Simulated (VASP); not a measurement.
## YAu in VASP: convergence with ENCUT

The system is YAu.

```
Au Y
1.0
     3.55900    0.00000    0.00000
     0.00000    3.55900    0.00000
     0.00000    0.00000    3.55900
Au Y
1 1
Direct
  0.00387 0.99304 0.99290
  0.50263 0.49950 0.50010
```

The cell isn't the ideal one: atoms moved at random, drawn with an rms of 0.02 Å.

| Quantity | Value |
| --- | --- |
| Program | VASP 6.6.1 |
| Task | single point |
| Functional | PBE |
| Potentials or basis | VASP PAW PBE potentials, release 64 (Au, Y_sv) |
| Cutoff | 200 eV |
| k mesh | 6 × 6 × 6 |
| Occupations | methfessel-paxton, width 0.1 eV |
| Spin | no spin polarisation |

These are the settings of the first run; the series varies ENCUT, with any setting tied to it.

Hardware: 1 thread of Intel(R) Xeon(R) 6975P-C (Granite Rapids) (shared host).

Task: The values tried are 200 eV, 250 eV, 300 eV, 350 eV, 400 eV, 450 eV, 500 eV, 600 eV, 800 eV, loosest first. From which on does the energy stay within 1 meV/atom of the tightest run that finished?

Result: From 350 eV on.

```
 ENCUT  energy less the tightest run, at zero smearing (meV/atom)  largest force (eV/Å)  SCF cycles  CPU time (s)  peak memory (GiB)
200 eV                                                      35.48                 0.091          20           8.9               0.14
250 eV                                                      -4.82                 0.089          20            15               0.15
300 eV                                                      -4.75                 0.089          24            21               0.16
350 eV                                                      -0.69                 0.089          20            22               0.18
400 eV                                                      -0.05                 0.088          20            22               0.19
450 eV                                                      -0.19                 0.088          20            42               0.22
500 eV                                                      -0.14                 0.088          20            44               0.24
600 eV                                                      -0.07                 0.088          20            45               0.26
800 eV                                                       0.00                 0.088          20            80               0.37
```

Against the tightest run, the largest force stays within 0.005 eV/Å from 200 eV on. The tightest run that finished is the yardstick and may itself not be fully converged.

The run has no spin-orbit coupling, so splittings on Au are missing.
